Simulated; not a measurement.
## Sn: enthalpy under pressure, worked through

Level of theory: DFT PBEsol, scalar-relativistic, plane waves, PAW. Run with 420 eV cutoff, 12×12×12 k-mesh, Gaussian smearing of 0.10 eV, no spin polarisation.

Reference structure (relaxed):

```
Sn
1.0
     0.00000    3.27035    3.27035
     3.27035    0.00000    3.27035
     3.27035    3.27035    0.00000
Sn
2
Direct
  0.00000 0.00000 0.00000
  0.25000 0.25000 0.25000
```

Cell and atoms were relaxed at each target pressure within the start's symmetry (Fd-3m), at zero temperature; other phases can be more stable under pressure. H = E + PV with P the target; E is the free energy at the smearing used, whose derivative the pressure is, per atom and counted from zero pressure.

```csv
P (GPa),V (Å³/atom),E − E0 (meV),H − H0 (meV)
0,34.977,0.0,0.0
2,33.510,8.6,426.9
5,31.782,45.3,1037.1
10,29.726,139.5,1994.9
20,27.037,384.1,3759.1
40,23.843,962.0,6914.6
```

Question: Thermodynamics gives dH/dP = V along a relaxed path. Integrate V over P by the trapezoid rule and compare with the computed enthalpies.

Answer: With 1 eV/Å³ = 160.22 GPa, each step adds the mean volume times ΔP / 160.22:
```csv
P (GPa),∫V dP (meV),H − H0 (meV),difference (meV)
2,427.5,426.9,0.6
5,1038.7,1037.1,1.6
10,1998.5,1994.9,3.6
20,3770.0,3759.1,10.8
40,6945.6,6914.6,31.1
```

V(P) curves upward, so the trapezoid rule runs high; integrating a smooth curve through the same points puts that excess at about 28.0 meV at 40 GPa, against the 31.1 meV found. What is left comes from the shape of V(P) between points this far apart, and from the mesh, the smearing and the stress tolerance.

Question: At 40 GPa, how much of the enthalpy change is stored energy and how much is the PV term?

Answer: E rises by 962 meV/atom and PV is 40 × 23.843 / 160.22 = 5953 meV/atom, so PV makes 86 % of ΔH. So between rival structures at high pressure a small difference in volume can outweigh the difference in energy: 1 % of this volume is worth 59.5 meV/atom at this pressure.

Question: What bulk modulus do the lowest pressures give?

Answer: From the pressures that the runs reached, -2.02 GPa (36.980 Å³) and 1.96 GPa (33.510 Å³), B = −ΔP/Δln V = 3.98 / 0.0985 = 40 GPa, a mean over that range.

Cost: 9 of the runs behind this (inputs of 2 atoms) took 2.6 to 8.2 s of wall time each (median 6.8 s), on one thread of AMD EPYC 9R45 (Zen 5). Of these: PBEsol cell relaxation, 7.8 s. Launch command: `dft run input.yaml --threads 1 --pin off --max-ram 2560MiB --backend cpu --events-out ev --progress --plain --runs-dir out`. The hosts were shared, and the program was a development build.
